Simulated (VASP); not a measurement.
# Sr2HN (R-3m) in VASP: single point with PBEsol

Aim: the single point of Sr2HN with PBEsol.

Everything below comes from runs of VASP 6.6.1. Logs are shortened: lines on timing, memory, paths and dates and some standing lists are left out, and cuts for length are marked.

**1. Starting point**

It takes space group R-3m (No. 166, trigonal). The conventional cell has a = 3.813 Å, b = 3.813 Å, c = 18.907 Å, α = 90.00°, β = 90.00°, γ = 120.00°. Sr (site symmetry 3m) is surrounded by 3 N at 2.59 Å and 3 H at 2.84 Å. Around H (site symmetry -3m) lie 6 Sr at 2.84 Å. N (site symmetry -3m) is surrounded by 6 Sr at 2.59 Å.

The cell comes from a database or a generator and needn't be the stable form of this composition.

**2. Single point, PBEsol**

INCAR

```
SYSTEM = Sr2HN
ALGO = Fast
EDIFF = 1E-7
ENCUT = 520
GGA = PS
ISIF = 2
ISMEAR = -1
LASPH = .True.
LCHARG = .False.
LREAL = .False.
LWAVE = .False.
NBANDS = 21
NELM = 100
PREC = Accurate
SIGMA = 0.01
```

KPOINTS

```
k-points
0
Gamma
  9 9 9
  0 0 0
```

POSCAR

```
Sr2HN
1.0
    1.9067488437      1.1008619582      6.3022610000
   -1.9067488437      1.1008619582      6.3022610000
    0.0000000000     -2.2017239164      6.3022610000
Sr H N
2 1 1
Direct
    0.7612558800      0.7612558800      0.7612558800
    0.2387441200      0.2387441200      0.2387441200
    0.0000000000      0.0000000000      0.0000000000
    0.5000000000      0.5000000000      0.5000000000
```

Potentials or basis: VASP PAW PBE potentials, release 64 (Sr_sv, H, N).

The run is started by

```
$ cat potpaw_PBE.64/Sr_sv/POTCAR potpaw_PBE.64/H/POTCAR potpaw_PBE.64/N/POTCAR > POTCAR
$ mpirun -np 1 vasp_std > vasp.out
```

OUTCAR:

```text
SYSTEM = Sr2HN
   EDIFF = 1E-7
   ENCUT = 520
   GGA = PS
   ISIF = 2
   ISMEAR = -1
   LASPH = .True.
   LREAL = .False.
   NELM = 100
   PREC = Accurate

 ion  position               nearest neighbor table
   1  0.761  0.761  0.761-   4 2.59   4 2.59   4 2.59   3 2.84   3 2.84   3 2.84   2 3.50   2 3.50
                             2 3.50   2 4.20   2 4.20   2 4.20
   2  0.239  0.239  0.239-   4 2.59   4 2.59   4 2.59   3 2.84   3 2.84   3 2.84   1 3.50   1 3.50
                             1 3.50   1 4.20   1 4.20   1 4.20
   3  0.000  0.000  0.000-   1 2.84   1 2.84   2 2.84   2 2.84   1 2.84   2 2.84
   4  0.500  0.500  0.500-   2 2.59   2 2.59   1 2.59   1 2.59   2 2.59   1 2.59

  LATTYP: Found a trigonal (rhomboedric) cell.
 ALAT       =     6.6757832436
 COS(alpha) =     0.8368404402

  Lattice vectors:

 A1 = (   1.9067488437,   1.1008619582,   6.3022610000)
 A2 = (  -1.9067488437,   1.1008619582,   6.3022610000)
 A3 = (   0.0000000000,  -2.2017239164,   6.3022610000)

Analysis of symmetry for initial positions (statically):
=====================================================================
 Subroutine PRICEL returns:
 Original cell was already a primitive cell.

 Routine SETGRP: Setting up the symmetry group for a
 trigonal (rhombohedral) supercell.

 Subroutine GETGRP returns: Found 12 space group operations
 (whereof 12 operations were pure point group operations)
 out of a pool of 12 trial point group operations.

The static configuration has the point symmetry D_3d.

Analysis of symmetry for dynamics (positions and initial velocities):
=====================================================================
 Subroutine PRICEL returns:
 Original cell was already a primitive cell.

 Routine SETGRP: Setting up the symmetry group for a
 trigonal (rhombohedral) supercell.

 Subroutine GETGRP returns: Found 12 space group operations
 (whereof 12 operations were pure point group operations)
 out of a pool of 12 trial point group operations.

The dynamic configuration has the point symmetry D_3d.

 Subroutine INISYM returns: Found 12 space group operations
 (whereof 12 operations are pure point group operations),
 and found     1 'primitive' translations

----------------------------------------------------------------------------------------

                                     Primitive cell

  volume of cell :      79.3732

[... 91 lines left out ...]
   NELM   =    100;   NELMIN=  2; NELMDL= -5     # of ELM steps
   EDIFF  = 0.1E-06   stopping-criterion for ELM
   LREAL  =      F    real-space projection
   EDIFFG = 0.1E-05   stopping-criterion for IOM
   NSW    =      0    number of steps for IOM
   IBRION =     -1    ionic relax: 0-MD 1-quasi-New 2-CG
   NFREE  =      0    steps in history (QN), initial steepest desc. (CG)
   ISIF   =      2    stress and relaxation
   ISYM   =      2    0-nonsym 1-usesym 2-fastsym
   POTIM  = 0.5000    time-step for ionic-motion
   TEBEG  =    0.0;   TEEND  =   0.0 temperature during run
   PSTRESS=    0.0 pullay stress
   NELECT =      26.0000    total number of electrons
   NUPDOWN=      -1.0000    fix difference up-down
   EMIN   =  10.00;   EMAX   =-10.00  energy-range for DOS
   EFERMI =   0.00;   METHOD = LEGACY
   ISMEAR =    -1;   SIGMA  =   0.01  broadening in eV -4-tet -1-fermi 0-gaus
   EFERMI_NEDOS =   21; number of points for ismear=-14 and -15
   IALGO  =     68    algorithm
   IMIX   =      4    mixing-type and parameters
     AMIX     =   0.40;   BMIX     =  1.00
     AMIX_MAG =   1.60;   BMIX_MAG =  1.00
  volume/ion in A,a.u.               =      19.84       133.91
  Fermi-wavevector in a.u.,A,eV,Ry     =   1.128517  2.132587 17.327696  1.273550
  Thomas-Fermi vector in A             =   2.265207
   LORBIT       =      0    0 simple, 1 ext, 2 COOP (PROOUT), +10 PAW based schemes
   GGA     = PS    functional components
   LHFCALC =     F    Hartree Fock is set to
   AEXX    =    0.0000 exact exchange contribution
   IVDW    =     0    specifies the selected vdW correction
   LEPSILON=     F    determine dielectric tensor
   LRPA    =     F    only Hartree local field effects (RPA)
 non-spin polarized calculation
 RMM-DIIS sequential band-by-band and
  energy-cutoff  :      520.00
  volume of cell :       79.37
 maximum number of plane-waves:      2156
 NGX is ok and might be reduce to    50
   NGX = 25   NGY = 25   NGZ = 25

 number of electron      26.0000001 magnetization

 Free energy of the ion-electron system (eV)
  ---------------------------------------------------
  ext. energy  EPLUGINS =         0.00000000
  ---------------------------------------------------
  free energy    TOTEN  =       -18.27894241 eV

  energy without entropy =      -18.27894241  energy(sigma->0) =      -18.27894241

 E-fermi :   1.9380     XC(G=0):  -9.1835

 val. band max:        1.6409075831   @ k =  -0.3333   0.4444   0.2222
 cond. band min:       3.4806855249   @ k =   0.4444  -0.0000  -0.0000
 fundamental gap:      1.8397779417
 Fermi energy:         1.9379561645

 k-point     1 :       0.0000    0.0000    0.0000
  band No.  band energies     occupation
      1     -32.0259      2.00000
      2     -31.9230      2.00000
      3     -14.7425      2.00000
      4     -13.8769      2.00000
      5     -13.8769      2.00000
      6     -13.8188      2.00000
[... 565 lines left out ...]
     20       9.5642      0.00000
     21       9.8291      0.00000

 [... further k-points ...]

------------------------ aborting loop because EDIFF is reached ----------------------------------------

  FORCE on cell =-STRESS in cart. coord.  units (eV):
  Direction    XX          YY          ZZ          XY          YZ          ZX
  --------------------------------------------------------------------------------------
  -------------------------------------------------------------------------------------
  Total       -0.8025868     -0.8025868     -0.5916576      0.0000000      0.0000000      0.0000000
  in kB      -16.2005059    -16.2005059    -11.9428241      0.0000000      0.0000000      0.0000000
  external PRESSURE =     -14.7812786 kB  Pullay stress =       0.0000000 kB

 VOLUME and BASIS-vectors are now :
 -----------------------------------------------------------------------------
  energy-cutoff  :      520.00
  volume of cell :       79.37
      direct lattice vectors                 reciprocal lattice vectors
     1.906748844  1.100861958  6.302261000     0.262226460  0.151396517  0.052891071
    -1.906748844  1.100861958  6.302261000    -0.262226460  0.151396517  0.052891071
     0.000000000 -2.201723916  6.302261000     0.000000000 -0.302793035  0.052891071

 POSITION                                       TOTAL-FORCE (eV/Angst)
 -----------------------------------------------------------------------------------
      0.00000      0.00000     14.39290         0.000000     -0.000000      0.082526
      0.00000      0.00000      4.51388         0.000000      0.000000     -0.082526
      0.00000      0.00000      0.00000         0.000000     -0.000000      0.000000
      0.00000      0.00000      9.45339         0.000000      0.000000      0.000000
 -----------------------------------------------------------------------------------
    total drift:                                0.000000     -0.000000      0.000000

  FREE ENERGIE OF THE ION-ELECTRON SYSTEM (eV)
  ---------------------------------------------------
  free  energy   TOTEN  =       -18.2789424118 eV

  energy  without entropy=      -18.2789424118  energy(sigma->0) =      -18.27894241
```

OSZICAR:

```text
N       E                     dE             d eps       ncg     rms          rms(c)
DAV:   1     0.132021840229E+03    0.13202E+03   -0.12502E+04  3570   0.111E+03
DAV:   2    -0.111042929182E+02   -0.14313E+03   -0.13815E+03  4323   0.252E+02
DAV:   3    -0.225244321156E+02   -0.11420E+02   -0.11358E+02  5864   0.588E+01
[... 17 lines left out ...]
RMM:  21    -0.182789414187E+02   -0.10965E-05   -0.89872E-06  5953   0.110E-02    0.577E-03
RMM:  22    -0.182789419221E+02   -0.50340E-06   -0.42769E-06  5700   0.842E-03    0.268E-03
RMM:  23    -0.182789421969E+02   -0.27479E-06   -0.21890E-06  4996   0.546E-03    0.263E-03
RMM:  24    -0.182789423326E+02   -0.13567E-06   -0.11949E-06  4631   0.424E-03    0.247E-03
RMM:  25    -0.182789424118E+02   -0.79212E-07   -0.59876E-07  4291   0.307E-03
   1 F= -.18278942E+02 E0= -.18278942E+02  d E =-.333504E-14
```

It took 13 min on 1 thread of Intel Xeon Platinum 8488C (Sapphire Rapids), shared host; peak memory 0.44 GiB.

What came out:

```
Free energy            : -18.2789 eV
Pressure               : -1.5 GPa
Largest force          : 0.083 eV/Å
Band gap on the k mesh : 1.84 eV, indirect (least direct gap 1.85 eV)
```

Forces on the atoms (eV/Å):
```
Sr   0.000  0.000  0.083
Sr   0.000  0.000 -0.083
H    0.000  0.000  0.000
N    0.000  0.000  0.000
```

Levels at points of the mesh, in eV from the valence-band top:
| k point | band 11 | band 12 | band 13 | band 14 | band 15 | band 16 |
| --- | --- | --- | --- | --- | --- | --- |
| (0.00, 0.00, 0.00) | -1.55 | -0.21 | -0.21 | 4.37 | 4.61 | 4.67 |

Caveat: the PAW data sets were made with another functional, which shifts forces and pressure a little; an odd mesh through Γ misses points on the zone boundary, where band edges often lie.
